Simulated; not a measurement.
Electrostatic potentials at the O nuclei in SrH₄O₃

Cell: a computed structure from the Materials Project (it need not be an observed phase).

Space group P2_1 (No. 4); a = 3.6641, b = 6.6215, c = 6.1227 Å, β = 90.02°.

| site | Wyckoff | site symmetry | x | y | z |
| --- | --- | --- | --- | --- | --- |
| Sr | 2a | 1 | 0.9991 | 0.7510 | 0.3701 |
| H3 | 2a | 1 | 0.7881 | 0.8276 | 0.8785 |
| H4 | 2a | 1 | 0.2071 | 0.8287 | 0.8786 |
| H7 | 2a | 1 | 0.4946 | 0.5976 | 0.0308 |
| H9 | 2a | 1 | 0.5013 | 0.6017 | 0.7052 |
| O11 | 2a | 1 | 0.9974 | 0.8759 | 0.7862 |
| O13 | 2a | 1 | 0.4983 | 0.7418 | 0.0568 |
| O15 | 2a | 1 | 0.4999 | 0.5353 | 0.5643 |

One atom of each set is listed.

Method: Kohn–Sham DFT, r2SCAN, plane waves and PAW, scalar-relativistic, 500 eV cutoff, Γ-centred 7×4×4 k-points, Fermi–Dirac smearing 0.02 eV.

The potential at a nucleus is that of all electrons and the other nuclei. A higher potential binds the core electrons more strongly, so differences between sites of one element are the initial-state part of core-level shifts.

Task: Rank the O sites by the potential at the nucleus, lowest first, and give each against the lowest.
A. O13: 1 H at 0.97 Å; also 2 H at 1.63 Å, 2 Sr at 2.65–2.66 Å
B. O11: 2 H at 1.00–1.01 Å, angle 100°; also 2 Sr at 2.66–2.68 Å
C. O15: 1 H at 0.97 Å; also 4 Sr at 2.61–2.66 Å

Result: C (0.00 V), A (0.38 V), B (1.13 V).

The run behind this (16 atoms in its input) took 1.9 min of wall time on one thread of Arm Neoverse V1. The command was `dft run input.yaml --threads 1 --pin off --max-ram 2560MiB --backend cpu --events-out ev --progress --plain --runs-dir out`. The host was shared, so the time is rough. The program was a development build.
